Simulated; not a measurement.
The system is SrTl.

```
Tl Sr
1.0
     4.03200    0.00000    0.00000
     0.00000    4.03200    0.00000
     0.00000    0.00000    4.03200
Tl Sr
1 1
Direct
  0.50000 0.50000 0.50000
  0.00000 0.00000 0.00000
```

```yaml
Program: an electronic-structure code
Task: single point
Functional: PBE
Potentials_or_basis: all-electron LAPW, scalar-relativistic
Cutoff: 137 eV (chosen from the basis error)
Basis_error_allowed: 0.001 eV/atom
k_mesh: 7 × 7 × 7
Occupations: fermi-dirac, width 0.05 eV
Spin: no spin polarisation
```

On this cell: pressure 1.5 GPa; largest force zero by symmetry; band gap on the k mesh none (metal or under the smearing width).

The same run follows on a disturbed copy (atoms moved at random, drawn with an rms of 0.05 Å):

```
Tl Sr
1.0
     4.03200    0.00000    0.00000
     0.00000    4.03200    0.00000
     0.00000    0.00000    4.03200
Tl Sr
1 1
Direct
  0.51050 0.49980 0.50530
  0.00426 0.99593 0.98834
```

What does the disturbed cell give?

The energy (extrapolated to zero smearing) moves by +2.7 meV/atom; pressure 1.5 GPa; largest force 0.149 eV/Å; band gap on the k mesh none (metal or under the smearing width).

Forces in eV/Å, atoms in the order of the input:
```
Tl  -0.051 -0.032 -0.137
Sr   0.051  0.032  0.137
```

Of two timed runs behind this (PBE single point; inputs of 2 atoms), the shorter needed 8.2 s of wall time and the longer 1.7 min, on one thread of Arm Neoverse V1. Launch command: `dft run input.yaml --threads 1 --pin off --max-ram 3072MiB --backend cpu --events-out ev --progress --plain --runs-dir out`. The hosts were shared, so the times are rough. The program was a development build.
